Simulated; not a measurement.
Set up this calculation, as the native input.

```
Task                : single point
Functional          : PBEsol
Potentials or basis : JTH PAW
Cutoff              : 1350 eV (not typed: the program's choice for these potentials)
k mesh              : 6 × 6 × 6
Occupations         : fermi-dirac, width 0.05 eV
Spin                : no spin polarisation
```

Crystal: CuCl2.

```
Cu Cl
1.0
     4.52065    0.00000    0.00000
     0.00000    4.52065    0.00000
     0.00000    0.00000    4.31771
Cu Cl
1 2
Direct
  0.00000 0.00000 0.00000
  0.00000 0.50000 0.00000
  0.50000 0.00000 0.00000
```

Measurements of this composition are mostly on another form, of space group No. 12.

These files were run (other wordings do the same):

input.yaml

```yaml
crystal:
  lattice:
    - [4.520648, 0.0, 0.0]
    - [0.0, 4.520648, 0.0]
    - [0.0, 0.0, 4.317712]
  atoms:
    - { symbol: Cu, position: [0.0, 0.0, 0.0] }
    - { symbol: Cl, position: [0.0, 0.5, 0.0] }
    - { symbol: Cl, position: [0.5, 0.0, 0.0] }
hamiltonian:
  xc: pbesol
  pseudopotentials: { kind: paw, source: jth, xc_functional: pbe }
kpoints:
  mp_grid: { grid: [6, 6, 6] }
scf:
  occupations: { method: fermi_dirac, width: 0.05 }
output:
  forces: true
  stress: true
  eigenvalues: true
```

Potentials or basis: JTH PAW.

Launch:

```console
$ dft run input.yaml --threads 2 --pin off --max-ram 5632MiB --backend cpu --events-out ev --progress --plain --runs-dir out
```

It gave:

```
Pressure               : -1.6 GPa
Band gap on the k mesh : none (metal or under the smearing width)
```

Caveat: this functional lacks dispersion, which binds the layers, so the pressure and a relaxed spacing across them are unreliable; an odd number of electrons without spin polarisation forces a metal; a magnetic or distorted state may lie lower; the run has no spin polarisation; semilocal functionals often make such compounds metallic where correlation or magnetic order opens a gap, which also shifts bond lengths.

It took 27 s on 2 threads of Intel(R) Xeon(R) Processor @ 2.50GHz (Skylake/Cascade Lake), with other jobs on the host, peak memory 0.76 GiB.
